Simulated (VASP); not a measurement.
# InP, cohesive energy: which settings are enough?

InP, F-43m (no. 216), 2 atoms in the cell. PBE; PAW potentials In_d, P (PBE set). VASP 6.6.1.

Wanted: cohesive energy within 0.01 eV/atom.

Starting geometry: cell relaxed first with the same functional.

The series start from Cutoff ENCUT (eV): 330; box of the atom (Å): 12; SIGMA of the atom: 0.002; k spacing (1/Å): 0.3; SIGMA of the crystal: 0.05; PREC: Accurate; LASPH: .TRUE.. Each series keeps the choices made before it, and each single choice may use up half of a tolerance. Times cover all steps of a run.

## Cutoff ENCUT (eV)

| Cutoff ENCUT (eV) | Cohesive energy (eV/atom) | Time (s) |
|---|---|---|
| 260 | 3.131 | 35 |
| 290 | 3.132 | 39 |
| 330 | 3.134 | 51 |
| 460 (reference) | 3.134 | 78 |

## Box of the atom (Å)

| Box of the atom (Å) | Cohesive energy (eV/atom) |
|---|---|
| 8 | 3.146 |
| 10 | 3.134 |
| 12 | 3.131 |
| 15 (reference) | 3.130 |

## SIGMA of the atom

| SIGMA of the atom | Cohesive energy (eV/atom) |
|---|---|
| 0.1 | 3.141 |
| 0.05 | 3.134 |
| 0.01 | 3.134 |
| 0.002 (reference) | 3.134 |

## k spacing (1/Å)

| k spacing (1/Å) | Cohesive energy (eV/atom) | Time (s) |
|---|---|---|
| 0.55 | 3.082 | 37 |
| 0.4 | 3.119 | 37 |
| 0.3 | 3.134 | 37 |
| 0.2 (reference) | 3.136 | 38 |

## SIGMA of the crystal

| SIGMA of the crystal | Cohesive energy (eV/atom) | Time (s) |
|---|---|---|
| 0.2 | 3.134 | 37 |
| 0.1 | 3.134 | 37 |
| 0.05 | 3.134 | 37 |
| 0.01 (reference) | 3.134 | 37 |

## PREC

| PREC | Cohesive energy (eV/atom) | Time (s) |
|---|---|---|
| Accurate | 3.134 | 37 |
| Normal | 3.134 | 20 |

## LASPH

| LASPH | Cohesive energy (eV/atom) | Time (s) |
|---|---|---|
| .TRUE. | 3.134 | 20 |
| .FALSE. | 3.133 | 14 |

## Question

The rows run from the loosest to the tightest (no order: PREC, LASPH). For each series: choose the loosest value from which every tighter one stays within half of the tolerance; where there is no order, keep the first row unless others stay within half of the tolerance and take at least 30 % less time, and then take the fastest.

## Answer

- Cutoff ENCUT (eV): 260
- box of the atom (Å): 10
- SIGMA of the atom: 0.05
- k spacing (1/Å): 0.3
- SIGMA of the crystal: 0.2
- PREC: Normal
- LASPH: .FALSE.

- k spacing (1/Å): the looser choice saves no time here (37 s against 38 s for 0.2).
- SIGMA of the crystal: the looser choice saves no time here (37 s against 37 s for 0.01).

Also changed on the way: Box of the free atom (Å): from 12 to 10.

## All choices together

| Input | Cohesive energy (eV/atom) |
|---|---|
| program defaults with spin kept, a smaller box and a coarser mesh (naive) | 3.110 |
| chosen settings | 3.133 |
| reference settings throughout | 3.135 |

The tolerance is met.

The naive input against the chosen one: 4 × 4 × 4 k points instead of 7 × 7 × 7; PREC left to the program instead of Normal; ENCUT left to the program instead of 260; EDIFF left to the program instead of 1e-6; ISMEAR left to the program instead of 0; SIGMA left to the program instead of 0.2; LASPH left to the program instead of no; ALGO left to the program instead of Normal; NELM left to the program instead of 120.

## The input

INCAR.step1:
```
SYSTEM = InP
PREC = Normal
ENCUT = 260
EDIFF = 1E-6
ISMEAR = 0
SIGMA = 0.05
LREAL = .False.
LASPH = .False.
ALGO = All
NELM = 300
LWAVE = .False.
LCHARG = .False.
GGA = PE
ISYM = 0
ISPIN = 2
MAGMOM = 1
ISEARCH = 1
LMAXMIX = 4
NBANDS = 12
```

INCAR.step2, as INCAR.step1 but for:
```
- MAGMOM = 1
- NBANDS = 12
+ MAGMOM = 3
+ NBANDS = 8
```

INCAR.step3:
```
SYSTEM = InP
PREC = Normal
ENCUT = 260
EDIFF = 1E-6
ISMEAR = 0
SIGMA = 0.2
LREAL = .False.
LASPH = .False.
ALGO = Normal
NELM = 120
LWAVE = .False.
LCHARG = .False.
GGA = PE
KPAR = 4
```

KPOINTS.step1:
```
Automatic mesh
0
Gamma
  1 1 1
  0 0 0
```

KPOINTS.step3:
```
Automatic mesh
0
Gamma
  7 7 7
  0 0 0
```

POSCAR.step1:
```
In
1.0
   10.0000000000      0.0000000000      0.0000000000
    0.0000000000     10.4000000000      0.0000000000
    0.0000000000      0.0000000000     10.8000000000
In
1
Direct
    0.5000000000      0.5000000000      0.5000000000
```

POSCAR.step2:
```
P
1.0
   10.0000000000      0.0000000000      0.0000000000
    0.0000000000     10.4000000000      0.0000000000
    0.0000000000      0.0000000000     10.8000000000
P
1
Direct
    0.5000000000      0.5000000000      0.5000000000
```

POSCAR.step3:
```
InP
1.0
    4.2114653310      0.0000000000      0.0000000000
    2.1057326655      3.6472359638      0.0000000000
    2.1057326655      1.2157453213      3.4386470434
In P
1 1
Direct
    0.0000000000      0.0000000000      0.0000000000
    0.7500000000      0.7500000000      0.7500000000
```

Commands (each step's output is kept before the next begins):
```
cat potpaw_PBE.64/In_d/POTCAR > POTCAR
cp INCAR.step1 INCAR
cp KPOINTS.step1 KPOINTS
cp POSCAR.step1 POSCAR
mpirun -np 4 vasp_gam > vasp.out
cat potpaw_PBE.64/P/POTCAR > POTCAR
rm WAVECAR CHG
cp INCAR.step2 INCAR
cp POSCAR.step2 POSCAR
mpirun -np 4 vasp_gam > vasp.out
cat potpaw_PBE.64/In_d/POTCAR potpaw_PBE.64/P/POTCAR > POTCAR
rm WAVECAR CHG
cp INCAR.step3 INCAR
cp KPOINTS.step3 KPOINTS
cp POSCAR.step3 POSCAR
mpirun -np 4 vasp_std > vasp.out
```

Limits: Spin-orbit coupling, left out here, lowers the free atoms of heavy p elements, by some tenths of an eV to about one.

The chosen input took VASP 6.6.1 14 s on 4 cores (Intel Xeon 6975P-C (Granite Rapids)), a shared host.
